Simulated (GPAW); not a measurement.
C:

```
CELL_PARAMETERS angstrom
2.52210 0.00000 0.00000
-1.26105 2.18420 0.00000
0.00000 0.00000 8.23710
ATOMIC_POSITIONS crystal
C 0.66667 0.33333 0.84375
C 0.33333 0.66667 0.34375
C 0.66667 0.33333 0.65625
C 0.33333 0.66667 0.15625
C 0.00000 0.00000 0.90625
C 0.00000 0.00000 0.40625
C 0.00000 0.00000 0.59375
C 0.00000 0.00000 0.09375
```

This is a hexagonal form of diamond, not graphite.

```yaml
Program: GPAW 26.7.0
Task: relaxation of cell and atoms
Functional: PBE
Dispersion: D4
Potentials_or_basis: GPAW PAW data sets (gpaw-data 1.2.1)
Cutoff: 800 eV
Basis: pw
k_mesh: 7 × 7 × 2
Occupations: fermi-dirac, width 0.05 eV
Spin: no spin polarisation
```

At the start: pressure -3.4 GPa; volume 5.67 Å³/atom.

How do energy, volume and symmetry change on relaxing?

Over 8 steps the energy falls by 2.6 meV/atom and the volume is 5.63 Å³/atom (-0.8 %); space group P6_3/mmc (No. 194, to 0.05 Å).

The path:
| step | energy change (eV) | largest force (eV/Å) | pressure (GPa) | volume (Å³) |
| --- | --- | --- | --- | --- |
| 1 | 0.0000 | 0.3260 | -3.38 | 45.38 |
| 2 | -0.0098 | 0.0890 | -3.14 | 45.35 |
| 3 | -0.0130 | 0.0496 | -2.69 | 45.30 |
| 4 | -0.0155 | 0.1126 | -2.05 | 45.23 |
| 5 | -0.0193 | 0.1364 | -0.68 | 45.09 |
| 6 | -0.0207 | 0.0705 | 0.06 | 45.02 |
| 7 | -0.0210 | 0.0120 | 0.16 | 45.00 |
| 8 | -0.0211 | 0.0003 | 0.09 | 45.01 |

Final structure:
```cif
data_structure
_symmetry_space_group_name_H-M 'P 1'
_symmetry_Int_Tables_number 1
_cell_length_a 2.5072
_cell_length_b 2.5072
_cell_length_c 8.2678
_cell_angle_alpha 90.000
_cell_angle_beta 90.000
_cell_angle_gamma 120.000
_cell_volume 45.01
loop_
_atom_site_label
_atom_site_type_symbol
_atom_site_fract_x
_atom_site_fract_y
_atom_site_fract_z
_atom_site_occupancy
C1 C 0.66667 0.33333 0.84446 1
C2 C 0.33333 0.66667 0.34446 1
C3 C 0.66667 0.33333 0.65554 1
C4 C 0.33333 0.66667 0.15554 1
C5 C 0.00000 0.00000 0.90703 1
C6 C 0.00000 0.00000 0.40703 1
C7 C 0.00000 0.00000 0.59297 1
C8 C 0.00000 0.00000 0.09297 1
```

Caveat: the k mesh is coarse; the real-space grid changes only in steps as the cell moves.

Run time: the PBE+D4 cell relaxation behind this (8 atoms in its input) took 4.4 min (wall time) on one thread of Arm Neoverse V1. The host was shared with other jobs, which can slow a run.
